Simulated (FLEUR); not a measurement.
The system is ScF3.

```
Sc F
1.0
     4.01245    0.00000    0.00000
     0.00000    4.01245    0.00000
     0.00000    0.00000    4.01245
Sc F
1 3
Direct
  0.00000 0.00000 0.00000
  0.00000 0.00000 0.50000
  0.00000 0.50000 0.00000
  0.50000 0.00000 0.00000
```

Base run:

```yaml
Program: FLEUR MaX-R8.1 (later development tree)
Functional: PBEsol
Potentials_or_basis: all-electron
Basis: FLAPW
Kmax: 4.61 1/bohr
k_mesh: 7 × 7 × 7
Occupations: fermi-dirac, width 0.05 eV
Spin: no spin polarisation
```

Its results: band gap on the k mesh 6.31 eV, indirect (least direct gap 6.82 eV).

The run is repeated on the same cell with these changes: functional from PBEsol to LDA (von Barth-Hedin). What comes out?

Band gap on the k mesh 6.23 eV, indirect (least direct gap 6.74 eV).

Timing: of two timed runs behind this, the shorter took 41 s of wall time and the longer 61 s, on one thread of Intel Xeon 6975P-C (Granite Rapids) or Intel Xeon Platinum 8488C (Sapphire Rapids). Shared hosts.
